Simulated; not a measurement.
**HfO2 with indium replacing Hf: Gradients around a point defect**

Defect: indium replacing Hf, cell charge -1, 24 atoms; a supercell of HfO2 (fluorite type, Fm-3m) built from a structure deposited in the COD, with the ions relaxed around the defect (PBE).

Space group Fm-3m (No. 225); a = 10.2300 Å.

```
site  Wyckoff  site symmetry       x       y       z
  In       4a           m-3m  0.0000  0.0000  0.0000
 Hf2      24d           m.mm  0.2500  0.2500  0.0000
 Hf8       4b           m-3m  0.5000  0.5000  0.5000
  O9      32f            .3m  0.1287  0.1287  0.1287
 O12      32f            .3m  0.6238  0.3762  0.3762
```

One atom of each set is listed; the run and its k-mesh use a cell of 24 atoms with edges of 7.23, 7.23, 7.23 Å.

The numbers come from a DFT calculation (PBE, plane waves and PAW, scalar-relativistic, 420 eV cutoff, Γ-centred 3×3×3 k-points, Fermi–Dirac smearing 0.01 eV, cell charge -1).

V_zz is the principal component of the electric field gradient with the largest magnitude, η = (V_xx − V_yy)/V_zz and C_Q = eQV_zz/h.

Moments used: Q(115In) = 772.0 mb; Q(17O) = -25.58 mb; Q(177Hf) = 3365 mb.

Question: What gradients do the nuclei at and around the defect feel?

Answer: The run is not spin-polarised.

```tsv
site	atoms alike	distance (Å)	V_zz (10²¹ V/m²)	η	C_Q (MHz)
In	1	0.00	0.00	–	0
O9	8	2.28	0.73	0.00	-0.454
Hf2	6	3.62	5.67	0.24	461
O12	8	4.24	-0.42	0.00	0.257
Hf8	1	5.12	0.00	–	0
```

In the pure host every site is cubic and has no gradient, so all of these come from the defect and its images.

The impurity has 8 O at 2.28 Å.

The defect repeats with the cell of 24 atoms, so it feels its images. Hf2, O12 and Hf8 lie about as near to a second image as to the first, so V_zz and η there (zeros too) aren't those beside a lone defect. The relaxation keeps the site symmetry m-3m of the start, so the impurity can't leave its site; a start off the site could end lower. This high-symmetry form of HfO2 is unstable when cold, to shifts of the oxygen columns, towards the tetragonal form. The symmetry of the cell holds that distortion back, wholly or in part, and it would change the field gradients, the more the larger the distortion. A uniform background compensates the cell's charge. Without spin–orbit coupling the gradients at and beside Hf can be off by some per cent, at some sites by more.

The relaxation (4 steps) took 69 s of wall time (69 s of CPU time) and 0.73 GiB at its peak, on 1 thread of Arm Neoverse V1 (aarch64; 8 cores open to the job, memory cap 3.0 GiB, no GPU), a shared host with a load of 0.3 a core.
